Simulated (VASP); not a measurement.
# TlBr: single point with PBE

The system is TlBr.

```
Tl Br
1.0
     4.01031    0.00000    0.00000
     0.00000    4.01031    0.00000
     0.00000    0.00000    3.89060
Tl Br
1 1
Direct
  0.00000 0.00000 0.00000
  0.50000 0.50000 0.50000
```

The cell isn't the ideal one: z stretched by -2 % at fixed volume.

* Program: VASP 6.6.1
* Task: single point
* Functional: PBE
* Potentials or basis: VASP PAW PBE potentials, release 64 (Tl_d, Br)
* Cutoff: 520 eV
* k mesh: 6 × 6 × 6
* Occupations: fermi-dirac, width 0.01 eV
* Spin: no spin polarisation
* Dipole correction: no
* Further INCAR settings: ALGO = Fast; EDIFF = 1e-07; NBANDS = 17

| Quantity | Value |
| --- | --- |
| Pressure | 1.4 GPa |
| Band gap on the k mesh | 1.70 eV, indirect (least direct gap 1.78 eV) |

Stress tensor (GPa, compression positive):
```
1.14 0.00 0.00
0.00 1.14 0.00
0.00 0.00 1.92
```

Levels at points of the mesh, in eV from the valence-band top:
```
           k point  band 7  band 8  band 9  band 10  band 11  band 12  band 13  band 14
(0.00, 0.00, 0.00)   -4.70   -1.43   -1.43    -1.19     6.86     7.10     7.13     7.13
(0.50, 0.00, 0.00)   -5.65   -0.92   -0.74     0.00     1.87     5.53     6.04     7.98
(0.50, 0.50, 0.00)   -3.90   -3.03   -3.03    -0.66     4.98     4.98     7.61     7.80
(0.00, 0.00, 0.50)   -5.51   -0.88   -0.88    -0.08     1.70     5.68     5.68     7.93
(0.50, 0.00, 0.50)   -3.73   -3.01   -2.97    -0.81     4.65     4.93     7.28     7.61
(0.50, 0.50, 0.50)   -2.77   -2.04   -1.95    -1.95     1.96     2.16     2.16    12.66
```

Wall time 22 s on 1 thread of Intel(R) Xeon(R) Platinum 8488C (Sapphire Rapids), on a shared host, peak memory 0.19 GiB.

Caveat: spin-orbit coupling is left out, which as a rule narrows the gap of such compounds by several tenths of an eV. A k mesh can miss the band edges.
